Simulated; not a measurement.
Runs of the program on BiTe3. Symmetry: R3m, No. 160, trigonal system. The conventional cell has a = 4.317 Å, b = 4.317 Å, c = 24.875 Å, α = 90.00°, β = 90.00°, γ = 120.00°. Bi (site symmetry 3m) is surrounded by 6 Te at 3.18 to 3.22 Å. Around Te (site symmetry 3m) lie 3 Bi at 3.18 Å and 3 Te at 3.27 Å. Te (site symmetry 3m) is surrounded by 3 Bi at 3.22 Å and 3 Te at 3.30 Å. Around Te (site symmetry 3m) lie 6 Te at 3.27 to 3.30 Å. The cell comes from a database or a generator and needn't be the stable form of this composition.

```csv
task,level,cutoff (eV),basis error allowed,pressure (GPa),largest force (eV/Å)
band structure,LDA,171,0.002 eV/atom,(a),0.12
single point,PBEsol,186,0.001 eV/atom,-2.5,0.08
band structure,PBEsol,170,0.002 eV/atom,-2.5,0.08
band structure,PBE,170,0.002 eV/atom,0.0,0.07
```

Alike in all rows: potentials or basis all-electron LAPW, scalar-relativistic; no spin polarisation; cell as given; k mesh 7 × 7 × 7; smearing fermi-dirac 0.05 eV.

Question: Estimate the missing entries.

Answer: (a) -3.5.

Not every run made on this cell is shown here.

Wall-clock times with 4 atoms in the input: PBE band structure, 34 s; LDA band structure, 37 s; PBEsol band structure, 38 s; PBEsol single point, 65 s. They ran on 2 threads of AMD EPYC 7R43 (Zen 3) or Arm Neoverse V1. This isn't a like-for-like benchmark. The hosts were shared with other jobs. The program was a development build.
